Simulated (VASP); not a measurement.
# GaSb: training a machine-learned force field on the fly

GaSb, F-43m (no. 216), 32 atoms in the cell. PBE, on-the-fly training of a machine-learned force field; PAW potentials Sb, Ga (PBE set).

Ensemble: NpT.

## Input

INCAR.step1:
```
SYSTEM = GaSb
ALGO = Normal
EDIFF = 1E-5
ENCUT = 260
GGA = PE
IBRION = 0
ISIF = 3
ISMEAR = 0
ISYM = 0
KPAR = 4
LANGEVIN_GAMMA = 10 10
LANGEVIN_GAMMA_L = 10
LASPH = .TRUE.
LCHARG = .FALSE.
LREAL = Auto
LWAVE = .FALSE.
MDALGO = 3
ML_LMLFF = .TRUE.
ML_MODE = train
NCORE = 2
NELM = 60
NSW = 4000
PMASS = 100
POTIM = 3.0
PREC = Normal
RANDOM_SEED = 777722 0 0
SIGMA = 0.05
TEBEG = 221
TEEND = 959
```

INCAR.step2:
```
SYSTEM = GaSb
ALGO = Normal
EDIFF = 1E-5
ENCUT = 260
GGA = PE
ISMEAR = 0
ISYM = 0
KPAR = 4
LASPH = .TRUE.
LCHARG = .FALSE.
LREAL = Auto
LWAVE = .FALSE.
ML_LMLFF = .TRUE.
ML_MODE = refit
NCORE = 2
NELM = 60
PREC = Normal
SIGMA = 0.05
```

KPOINTS:
```
k-points
0
Monkhorst-Pack
  2 2 2
```

POSCAR:
```
GaSb
1.0
    0.0000000000      6.1180000000      6.1180000000
    6.1180000000      0.0000000000      6.1180000000
   12.2360000000     12.2360000000      0.0000000000
Sb Ga
16 16
Direct
    0.3750000000      0.3750000000      0.1875000000
    0.3750000000      0.3750000000      0.4375000000
    0.3750000000      0.3750000000      0.6875000000
    0.3750000000      0.3750000000      0.9375000000
    0.3750000000      0.8750000000      0.1875000000
    0.3750000000      0.8750000000      0.4375000000
    0.3750000000      0.8750000000      0.6875000000
    0.3750000000      0.8750000000      0.9375000000
    0.8750000000      0.3750000000      0.1875000000
    0.8750000000      0.3750000000      0.4375000000
    0.8750000000      0.3750000000      0.6875000000
    0.8750000000      0.3750000000      0.9375000000
    0.8750000000      0.8750000000      0.1875000000
    0.8750000000      0.8750000000      0.4375000000
    0.8750000000      0.8750000000      0.6875000000
    0.8750000000      0.8750000000      0.9375000000
    0.0000000000      0.0000000000      0.0000000000
    0.0000000000      0.0000000000      0.2500000000
    0.0000000000      0.0000000000      0.5000000000
    0.0000000000      0.0000000000      0.7500000000
    0.0000000000      0.5000000000      0.0000000000
    0.0000000000      0.5000000000      0.2500000000
    0.0000000000      0.5000000000      0.5000000000
    0.0000000000      0.5000000000      0.7500000000
    0.5000000000      0.0000000000      0.0000000000
    0.5000000000      0.0000000000      0.2500000000
    0.5000000000      0.0000000000      0.5000000000
    0.5000000000      0.0000000000      0.7500000000
    0.5000000000      0.5000000000      0.0000000000
    0.5000000000      0.5000000000      0.2500000000
    0.5000000000      0.5000000000      0.5000000000
    0.5000000000      0.5000000000      0.7500000000
```

Commands (each step's output is kept before the next begins):
```
cat potpaw_PBE.64/Sb/POTCAR potpaw_PBE.64/Ga/POTCAR > POTCAR
cp INCAR.step1 INCAR
mpirun -np 8 vasp_std > vasp.out
cp ML_ABN ../ML_AB1
cp ML_FFN ../ML_FFB
cp ML_ABN ML_AB
cp INCAR.step2 INCAR
mpirun -np 8 vasp_std > vasp.out
cp ML_FFN ../ML_FF
```

## Result

- Force error on the training data (eV/Å): 0.0230
- Energy error on the training data (eV/atom): 0.00052
- Steps with first-principles forces: 104
- Steps in all: 2210

Stages of the training:

| From (K) | To (K) | Steps | With first-principles forces | Force error (eV/Å) |
|---|---|---|---|---|
| 221 | 959 | 2210 | 104 | 0.0255 |

Its time limit ended the stage from 221 to 959 K at step 2210 of 4000, near 629 K.

The force field was trained in 2210 steps, 104 of them with a first-principles calculation.

VASP 6.6.1 took 4516 s on 8 cores (Intel Xeon Platinum 8259CL @ 2.50GHz (Skylake/Cascade Lake)), a shared host.
